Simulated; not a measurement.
CsTiS2:

```
Cs Ti S
1.0
     1.86508    1.07680    7.96478
    -1.86508    1.07680    7.96478
     0.00000   -2.15360    7.96478
Cs Ti S
1 1 2
Cartesian
  0.0000 0.0000 19.9078
  0.0000 0.0000 0.0592
  0.0000 0.0000 9.3624
  0.0000 0.0000 14.6362
```

The cell comes from a database or a generator and needn't be the stable form of this composition.

Base run:

- Program: an electronic-structure code
- Functional: PBE
- Potentials or basis: built-in PAW
- Cutoff: 420 eV
- Density cutoff: 1680 eV
- k mesh: 8 × 8 × 8
- Occupations: fermi-dirac, width 0.05 eV
- Spin: no spin polarisation

Its results: band gap on the k mesh none (metal or under the smearing width); pressure -0.9 GPa; largest force 0.067 eV/Å.

The run is repeated on the same cell with these changes: hubbard terms from none to Ti d U = 2 eV; hubbard projectors from none to ortho-atomic (the default). What comes out?

Band gap on the k mesh none (metal or under the smearing width); pressure -0.2 GPa; largest force 0.102 eV/Å.

Caveats: the density of states is complete only up to the lowest level of the last band computed; U without spin polarisation on a metal has little footing (some runs).

Not every run made on this cell is shown here.

Run times: of two timed runs behind this (inputs of 4 atoms), the shorter needed 16 s of wall time and the longer 20 s, on 2 threads of Intel Xeon Platinum 8488C (Sapphire Rapids). Launch command: `dft run input.yaml --threads 2 --pin off --max-ram 5632MiB --backend cpu --events-out ev --progress --plain --runs-dir out`. The hosts were shared with other jobs. The program was a development build.
